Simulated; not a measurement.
## Relativistic treatment of Th

```
Th
1.0
    -2.05500    2.05500    2.05500
     2.05500   -2.05500    2.05500
     2.05500    2.05500   -2.05500
Th
1
Cartesian
  0.0000 0.0000 0.0000
```

The conventional cell has a = 4.110 Å, b = 4.110 Å, c = 4.110 Å, α = 90.00°, β = 90.00°, γ = 90.00°. Around Th (atom 1) lie 8 Th at 3.56 Å.

The cell comes from COD entry 9008553, which wasn't checked; take it as a given geometry.

One fixed cell is solved with PBE by all-electron LAPW under different relativistic treatments. Pressure is positive in compression.

Numerical set-up: a Γ-centred 14×14×14 k mesh, Fermi–Dirac smearing of 0.03 eV, basis error target 1 meV/atom, no spin polarisation.

```csv
setting,P (GPa),"lowest level at Γ above −25 eV, from the valence-band top or, without a gap, the Fermi level (eV)"
scalar-relativistic,-3.28,?
non-relativistic,-13.20,-12.61
with spin–orbit coupling,-3.46,?
```

Question: What belongs in the row "scalar-relativistic", column "lowest level at Γ above −25 eV, from the valence-band top or, without a gap, the Fermi level (eV)"?

Answer: -16.55.

Question: Fill in "lowest level at Γ above −25 eV, from the valence-band top or, without a gap, the Fermi level (eV)" for the row "with spin–orbit coupling".

Answer: -22.60.

Time and hardware: 3 timed runs behind this needed 6.5 to 72 s of wall time each, on one thread (processor not recorded). The program was a development build.
